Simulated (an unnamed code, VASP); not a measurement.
## Two plane-wave programs on Ni

INCAR

```
  PREC = Accurate
  ENCUT = 600
  EDIFF = 1E-7
  ISMEAR = -1
  SIGMA = 0.1
  LREAL = False
  LASPH = True
  NELM = 100
  ALGO = Normal
  ISIF = 3
  LWAVE = False
  LCHARG = False
  IBRION = 2
  NSW = 80
  EDIFFG = -0.01
```

File KPOINTS:

```
regular mesh
0
Gamma
  15 15 15
```

POSCAR

```
Ni
1.0
    0.0000000000      1.7619400000      1.7619400000
    1.7619400000      0.0000000000      1.7619400000
    1.7619400000      1.7619400000      0.0000000000
Ni
1
Direct
    0.0000000000      0.0000000000      0.0000000000
```

Input for the unnamed code:

```yaml
crystal:
  lattice:
    - [0.0, 1.76194, 1.76194]
    - [1.76194, 0.0, 1.76194]
    - [1.76194, 1.76194, 0.0]
  atoms:
    - { symbol: Ni, position: [0.0, 0.0, 0.0] }
hamiltonian:
  xc: lda
  pseudopotentials:
    kind: paw
    paw:
      Ni: "pseudopotentials/Ni.paw"
basis:
  ecutwfc: 420
  fft_grid_basis: typed
kpoints:
  mp_grid: { grid: [15, 15, 15], shift: [0, 0, 0] }
magnetization:
  spin_polarized: false
scf:
  occupations: { method: fermi_dirac, width: 0.1 }
relax:
  max_steps: 60
  f_tol: 0.01
  cell: {}
```

Alike in both runs: task relaxation of cell and atoms; functional LDA; k mesh 15 × 15 × 15; occupations fermi-dirac, width 0.1 eV; no spin polarisation.

|  | VASP | unnamed code |
| --- | --- | --- |
| version | VASP 6.6.1 | unnamed code |
| potentials or method | VASP PAW LDA potentials, release 64 (Ni) | plane waves (420 eV) with PAW, scalar-relativistic |
| plane-wave cutoff (eV) | 600 | 420 |
| valence electrons in the cell | 10 | 18 |

|  | VASP | unnamed code | unnamed code less VASP |
| --- | --- | --- | --- |
| relaxed volume (Å³/atom) | 10.00 | 10.01 | +0.008 |
| relaxed cell length with the largest relative difference (Å) | 2.418 | 2.419 | +0.0006 |
| energy change over the relaxation (meV/atom) | -58 | -58 | +0.1 |

The two sets of potentials don't hold the same shells in valence. The unnamed code warned: «pseudo_functional_mismatch».

Caveats: the run has no spin polarisation. Zero-point motion and thermal expansion aren't in these numbers. Spin polarisation is off, so any magnetic state and its effect on volume and gap are missing.
